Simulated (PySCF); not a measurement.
**SnS: atomic charges with PBE0 form with 5 % exact exchange**

SnS:

```
Sn S
1.0
     0.00000    2.90000    2.90000
     2.90000    0.00000    2.90000
     2.90000    2.90000    0.00000
Sn S
1 1
Direct
  0.50000 0.50000 0.50000
  0.00000 0.00000 0.00000
```

Measurements of this composition are mostly on another form, of space group No. 62.

- Program: PySCF 2.14.0
- Task: atomic charges
- Functional: PBE0 form with 5 % exact exchange
- Potentials or basis: DZVP-MOLOPT-HYB/GTH-HYB (UZH) (potentials made for PBE0)
- k mesh: 3 × 3 × 3
- Occupations: fixed
- Spin: no spin polarisation
- Symmetry: no
- Density cutoff: 55 Ha
- Exponents discarded below (exp_to_discard): 0.02 1/bohr^2
- Potentials: S GTH-HYB-q6, Sn GTH-HYB-q4
- conv_tol: 1e-07 Ha
- max_cycle: 60
- exxdiv: ewald
- Coulomb method: Gaussian density fitting (GDF)
- Grid for exchange and correlation: uniform
- Share of exact exchange: 0.05

```
Meta-löwdin charges : Sn +0.79; S -0.79 e
```

Levels at points of the mesh, in eV from the Fermi level:
```
           k point  band 2  band 3  band 4  band 5  band 6  band 7  band 8  band 9
(0.00, 0.00, 0.00)   -4.35   -2.03   -2.03   -2.03    5.78    5.78    5.78    8.11
```

Run time: 99 s on 4 threads of Arm Neoverse V1, on a shared host, peak memory 1.1 GiB.

Caveat: the k mesh is coarse (spacing up to 0.63 Å⁻¹), so the values aren't converged, least of all with exact exchange; on so small a mesh gaps with full-range exact exchange can be off by tenths of an eV to over 1 eV; this odd mesh misses L, where the gap lies, so gap, dielectric constants and Born charges aren't listed; population charges move with the basis; the basis of atomic orbitals isn't converged, which shifts pressures, moduli and gaps.
